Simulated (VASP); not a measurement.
# CdTe (P6_3mc) in VASP: further runs

One crystal, CdTe, is run at these levels: r2SCAN; tasks: single point.

Everything below comes from runs of VASP 6.6.1. Logs are shortened: lines on timing, memory, paths and dates and some standing lists are left out, and cuts for length are marked.

**1. The crystal as given**

The structure is hexagonal, space group P6_3mc (No. 186). Conventional cell: a = 4.633 Å, b = 4.633 Å, c = 7.602 Å, α = 90.00°, β = 90.00°, γ = 120.00°. Te (site symmetry 3m) is surrounded by 4 Cd at 2.84 to 2.85 Å. Cd (site symmetry 3m) has 4 Te at 2.84 to 2.85 Å as nearest neighbours.

Measurements of this composition are mostly on another form, of space group No. 216.

**2. Single point, r2SCAN**

The input, INCAR:

```
PREC = Normal
ENCUT = 400
EDIFF = 1E-4
ISMEAR = 0
SIGMA = 0.05
LREAL = Auto
LASPH = T
NELM = 100
ALGO = Normal
ISIF = 2
LWAVE = F
LCHARG = F
METAGGA = R2SCAN
LMIXTAU = T
NBANDS = 26
ADDGRID = F
```

The input, KPOINTS:

```
regular mesh
0
Gamma
  6 6 3
```

The input, POSCAR:

```
CdTe
1.0
    4.6332671542      0.0000000000      0.0000000000
   -2.3166335771      4.0125270580      0.0000000000
    0.0000000000      0.0000000000      7.6024321800
Te Cd
2 2
Direct
    0.6666666667      0.3333333333      0.8746354400
    0.3333333333      0.6666666667      0.3746354400
    0.6666666667      0.3333333333      0.5003645600
    0.3333333333      0.6666666667      0.0003645600
```

Potentials or basis: VASP PAW PBE potentials, release 64 (Te, Cd).

Run with:

```sh
$ cat potpaw_PBE.64/Te/POTCAR potpaw_PBE.64/Cd/POTCAR > POTCAR
$ mpirun -np 1 vasp_std > vasp.out
```

OUTCAR:

```text
PREC = Normal
   ENCUT = 400
   EDIFF = 1E-4
   ISMEAR = 0
   LREAL = Auto
   LASPH = T
   NELM = 100
   ISIF = 2
   METAGGA = R2SCAN

 Found     14 irreducible k-points:

 Following reciprocal coordinates:
            Coordinates               Weight
  0.000000  0.000000  0.000000      1.000000
  0.166667  0.000000  0.000000      6.000000
  0.333333  0.000000  0.000000      6.000000
  0.500000  0.000000  0.000000      3.000000
  0.166667  0.166667  0.000000      6.000000
  0.333333  0.166667  0.000000     12.000000
   k-points           NKPTS =     14   k-points in BZ     NKDIM =     14   number of bands    NBANDS=     26
   number of dos      NEDOS =    301   number of ions     NIONS =      4
   total plane-waves  NPLWV =  23040
   dimension x,y,z NGX =    24 NGY =   24 NGZ =   40
   dimension x,y,z NGXF=    48 NGYF=   48 NGZF=   80
   ions per type =               2   2
   NGX,Y,Z   is equivalent  to a cutoff of   8.61,  8.61,  8.75 a.u.
   NGXF,Y,Z  is equivalent  to a cutoff of  17.22, 17.22, 17.49 a.u.
 SYSTEM =  unknown system
   PREC   = normal    normal or accurate (medium, high low for compatibility)
   ISTART =      0    job   : 0-new  1-cont  2-samecut
   ICHARG =      2    charge: 1-file 2-atom 10-const
   ISPIN  =      1    spin polarized calculation?
   LNONCOLLINEAR =      F non collinear calculations
   LSORBIT =      F    spin-orbit coupling
   LASPH  =      T    aspherical Exc in radial PAW
   ENCUT  =  400.0 eV  29.40 Ry    5.42 a.u.   7.56  7.56 12.40*2*pi/ulx,y,z
   NELM   =    100;   NELMIN=  2; NELMDL= -5     # of ELM steps
   EDIFF  = 0.1E-03   stopping-criterion for ELM
   LREAL  =      T    real-space projection
   EDIFFG = 0.1E-02   stopping-criterion for IOM
   NSW    =      0    number of steps for IOM
   IBRION =     -1    ionic relax: 0-MD 1-quasi-New 2-CG
   NFREE  =      0    steps in history (QN), initial steepest desc. (CG)
   ISIF   =      2    stress and relaxation
   ISYM   =      2    0-nonsym 1-usesym 2-fastsym
   POTIM  = 0.5000    time-step for ionic-motion
   TEBEG  =    0.0;   TEEND  =   0.0 temperature during run
   PSTRESS=    0.0 pullay stress
   NELECT =      36.0000    total number of electrons
   NUPDOWN=      -1.0000    fix difference up-down
   EMIN   =  10.00;   EMAX   =-10.00  energy-range for DOS
   EFERMI =   0.00;   METHOD = LEGACY
   ISMEAR =     0;   SIGMA  =   0.05  broadening in eV -4-tet -1-fermi 0-gaus
   EFERMI_NEDOS =   21; number of points for ismear=-14 and -15
   IALGO  =     38    algorithm
   IMIX   =      4    mixing-type and parameters
     AMIX     =   0.40;   BMIX     =  1.00
     AMIX_MAG =   1.60;   BMIX_MAG =  1.00
  volume/ion in A,a.u.               =      35.33       238.45
  Fermi-wavevector in a.u.,A,eV,Ry     =   1.037743  1.961049 14.652250  1.076910
  Thomas-Fermi vector in A             =   2.172195
   LORBIT       =      0    0 simple, 1 ext, 2 COOP (PROOUT), +10 PAW based schemes
   METAGGA = R2SCAN    functional components
   LHFCALC =     F    Hartree Fock is set to
   AEXX    =    0.0000 exact exchange contribution
   IVDW    =     0    specifies the selected vdW correction
   LEPSILON=     F    determine dielectric tensor
   LRPA    =     F    only Hartree local field effects (RPA)
 non-spin polarized calculation
 Gauss-broadening in eV      SIGMA  =   0.05
  energy-cutoff  :      400.00
  volume of cell :      141.34
 maximum number of plane-waves:      2583
   NGX = 15   NGY = 15   NGZ = 25

 number of electron      35.9999970 magnetization

 Free energy of the ion-electron system (eV)
  ---------------------------------------------------
  ext. energy  EPLUGINS =         0.00000000
  ---------------------------------------------------
  free energy    TOTEN  =       -93.26646894 eV

  energy without entropy =      -93.26646894  energy(sigma->0) =      -93.26646894

 E-fermi :   2.0445     XC(G=0):  -8.9227

 val. band max:        1.7883114490   @ k =   0.0000   0.0000   0.0000
 cond. band min:       2.9840348017   @ k =   0.0000   0.0000   0.0000
 fundamental gap:      1.1957233527
 Fermi energy:         2.0445347828

 k-point     1 :       0.0000    0.0000    0.0000
  band No.  band energies     occupation
      1      -9.5430      2.00000
      2      -9.1681      2.00000
      3      -6.6741      2.00000
      4      -6.6687      2.00000
      5      -6.6687      2.00000
      6      -6.6225      2.00000
[... 18 lines left out ...]
     25       7.9422      0.00000
     26       9.4613      0.00000

 k-point     2 :       0.1667    0.0000    0.0000
  band No.  band energies     occupation
      1      -9.4576      2.00000
      2      -9.1318      2.00000
      3      -6.6575      2.00000
      4      -6.6513      2.00000
      5      -6.6057      2.00000
      6      -6.5994      2.00000
[... 18 lines left out ...]
     25       8.6320      0.00000
     26       8.6466      0.00000

 k-point     3 :       0.3333    0.0000    0.0000
  band No.  band energies     occupation
      1      -9.2756      2.00000
      2      -9.0715      2.00000
      3      -6.6273      2.00000
      4      -6.6219      2.00000
      5      -6.5539      2.00000
      6      -6.5498      2.00000
[... 18 lines left out ...]
     25       9.0081      0.00000
     26       9.5641      0.00000

 k-point     4 :       0.5000    0.0000    0.0000
  band No.  band energies     occupation
      1      -9.1707      2.00000
      2      -9.0565      2.00000
      3      -6.6145      2.00000
      4      -6.6107      2.00000
      5      -6.5327      2.00000
      6      -6.5210      2.00000
[... 18 lines left out ...]
     25       9.5196      0.00000
     26      10.5354      0.00000

 k-point     5 :       0.1667    0.1667    0.0000
  band No.  band energies     occupation
      1      -9.3233      2.00000
      2      -9.0845      2.00000
      3      -6.6314      2.00000
      4      -6.6304      2.00000
      5      -6.5668      2.00000
      6      -6.5665      2.00000
[... 18 lines left out ...]
     25       8.7482      0.00000
     26       9.3028      0.00000

 k-point     6 :       0.3333    0.1667    0.0000
  band No.  band energies     occupation
      1      -9.1716      2.00000
      2      -9.0572      2.00000
      3      -6.6194      2.00000
      4      -6.5994      2.00000
      5      -6.5392      2.00000
      6      -6.5320      2.00000
[... 18 lines left out ...]
     25       9.2918      0.00000
     26       9.4010      0.00000

 [... further k-points ...]

------------------------ aborting loop because EDIFF is reached ----------------------------------------

  FORCE on cell =-STRESS in cart. coord.  units (eV):
  Direction    XX          YY          ZZ          XY          YZ          ZX
  --------------------------------------------------------------------------------------
  -------------------------------------------------------------------------------------
  Total       -0.2690291     -0.2690291     -0.2638752      0.0000000      0.0000000      0.0000000
  in kB       -3.0496634     -3.0496634     -2.9912401      0.0000000      0.0000000      0.0000000
  external PRESSURE =      -3.0301890 kB  Pullay stress =       0.0000000 kB

 VOLUME and BASIS-vectors are now :
 -----------------------------------------------------------------------------
  energy-cutoff  :      400.00
  volume of cell :      141.34
      direct lattice vectors                 reciprocal lattice vectors
     4.633267154  0.000000000  0.000000000     0.215830421  0.124609752  0.000000000
    -2.316633577  4.012527058  0.000000000     0.000000000  0.249219503  0.000000000
     0.000000000  0.000000000  7.602432180     0.000000000  0.000000000  0.131536852

 POSITION                                       TOTAL-FORCE (eV/Angst)
 -----------------------------------------------------------------------------------
      2.31663      1.33751      6.64936         0.000000      0.000000      0.001231
     -0.00000      2.67502      2.84814        -0.000000     -0.000000      0.001231
      2.31663      1.33751      3.80399        -0.000000     -0.000000     -0.001231
     -0.00000      2.67502      0.00277         0.000000     -0.000000     -0.001231
 -----------------------------------------------------------------------------------
    total drift:                               -0.000000     -0.000000      0.019320

  FREE ENERGIE OF THE ION-ELECTRON SYSTEM (eV)
  ---------------------------------------------------
  free  energy   TOTEN  =       -93.2664689354 eV

  energy  without entropy=      -93.2664689354  energy(sigma->0) =      -93.26646894
```

Wall time 55 s (1 thread of Intel Xeon 6975P-C (Granite Rapids), shared host); peak memory 0.17 GiB.

The run converged, but some of its settings lie outside the range that counts as converged, so its numbers aren't taken as properties of the crystal.

Results:

- Free energy: -93.2665 eV
- Pressure: -0.3 GPa
- Band gap on the k mesh: 1.20 eV, direct

Caveat: the PAW data sets were made with another functional, which shifts forces and pressure a little; spin-orbit coupling is left out, which moves the levels of the heavy elements.

**3. Single point, r2SCAN**

INCAR is that of step 2.

KPOINTS is that of step 2.

The input, POSCAR:

```
CdTe
1.0
    4.6332671542      0.0000000000      0.0000000000
   -2.3166335771      4.0125270580      0.0000000000
    0.0000000000      0.0000000000      7.6024321800
Te Cd
2 2
Direct
    0.6312480000      0.3140710000      0.8723160000
    0.3231920000      0.6621250000      0.3836760000
    0.6530250000      0.3292040000      0.5078560000
    0.3374040000      0.6721380000      0.0060030000
```

Potentials or basis: VASP PAW PBE potentials, release 64 (Te, Cd).

Run with:

```sh
$ cat potpaw_PBE.64/Te/POTCAR potpaw_PBE.64/Cd/POTCAR > POTCAR
$ mpirun -np 1 vasp_std > vasp.out
```

OUTCAR:

```text
PREC = Normal
   ENCUT = 400
   EDIFF = 1E-4
   ISMEAR = 0
   LREAL = Auto
   LASPH = T
   NELM = 100
   ISIF = 2
   METAGGA = R2SCAN

 Found     56 irreducible k-points:

 Following reciprocal coordinates:
            Coordinates               Weight
  0.000000  0.000000  0.000000      1.000000
  0.166667  0.000000  0.000000      2.000000
  0.000000  0.166667  0.000000      2.000000
 -0.166667  0.166667  0.000000      2.000000
  0.333333  0.000000  0.000000      2.000000
  0.000000  0.333333  0.000000      2.000000
   k-points           NKPTS =     56   k-points in BZ     NKDIM =     56   number of bands    NBANDS=     26
   number of dos      NEDOS =    301   number of ions     NIONS =      4
   total plane-waves  NPLWV =  23040
   dimension x,y,z NGX =    24 NGY =   24 NGZ =   40
   dimension x,y,z NGXF=    48 NGYF=   48 NGZF=   80
   ions per type =               2   2
   NGX,Y,Z   is equivalent  to a cutoff of   8.61,  8.61,  8.75 a.u.
   NGXF,Y,Z  is equivalent  to a cutoff of  17.22, 17.22, 17.49 a.u.
 SYSTEM =  unknown system
   PREC   = normal    normal or accurate (medium, high low for compatibility)
   ISTART =      0    job   : 0-new  1-cont  2-samecut
   ICHARG =      2    charge: 1-file 2-atom 10-const
   ISPIN  =      1    spin polarized calculation?
[... 56 lines left out ...]
 val. band max:        1.8379712493   @ k =   0.0000   0.0000   0.0000
 cond. band min:       2.9825518349   @ k =   0.0000   0.0000   0.0000
 fundamental gap:      1.1445805856
 Fermi energy:         2.0444089722

 k-point     1 :       0.0000    0.0000    0.0000
  band No.  band energies     occupation
      1      -9.5603      2.00000
      2      -9.1764      2.00000
      3      -6.7144      2.00000
      4      -6.7020      2.00000
      5      -6.6626      2.00000
      6      -6.6440      2.00000
[... 163 lines left out ...]
     25       8.9669      0.00000
     26       9.6405      0.00000

 [... further k-points ...]

------------------------ aborting loop because EDIFF is reached ----------------------------------------

  FORCE on cell =-STRESS in cart. coord.  units (eV):
  Direction    XX          YY          ZZ          XY          YZ          ZX
  --------------------------------------------------------------------------------------
  -------------------------------------------------------------------------------------
  Total       -0.5910435      0.2451223      0.2225962     -0.5806570     -0.3039745     -0.2400032
  in kB       -6.6999590      2.7786607      2.5233093     -6.5822201     -3.4457987     -2.7206321
  external PRESSURE =      -0.4659963 kB  Pullay stress =       0.0000000 kB

 VOLUME and BASIS-vectors are now :
 -----------------------------------------------------------------------------
  energy-cutoff  :      400.00
  volume of cell :      141.34
      direct lattice vectors                 reciprocal lattice vectors
     4.633267154  0.000000000  0.000000000     0.215830421  0.124609752  0.000000000
    -2.316633577  4.012527058  0.000000000     0.000000000  0.249219503  0.000000000
     0.000000000  0.000000000  7.602432180     0.000000000  0.000000000  0.131536852

 POSITION                                       TOTAL-FORCE (eV/Angst)
 -----------------------------------------------------------------------------------
      2.19715      1.26022      6.63172         0.365516      0.361809      0.417046
     -0.03647      2.65679      2.91687        -0.084176     -0.000272     -0.260235
      2.26299      1.32094      3.86094         0.061786     -0.015279     -0.263696
      0.00619      2.69697      0.04564        -0.343126     -0.346258      0.106885
 -----------------------------------------------------------------------------------
    total drift:                                0.012164     -0.001054      0.032003

  FREE ENERGIE OF THE ION-ELECTRON SYSTEM (eV)
  ---------------------------------------------------
  free  energy   TOTEN  =       -93.2053274800 eV

  energy  without entropy=      -93.2053274800  energy(sigma->0) =      -93.20532748
```

Wall time 2.6 min (1 thread of Intel Xeon 6975P-C (Granite Rapids), shared host); peak memory 0.21 GiB.

These settings aren't checked as converged: the numbers below hold their error.

Results:

```yaml
Free_energy: -93.2053 eV
Pressure: 0.0 GPa
Largest_force: 0.662 eV/Å
Band_gap_on_the_k_mesh: 1.14 eV, direct
```

Caveat: the PAW data sets were made with another functional, which shifts forces and pressure a little; spin-orbit coupling is left out, which moves the levels of the heavy elements.
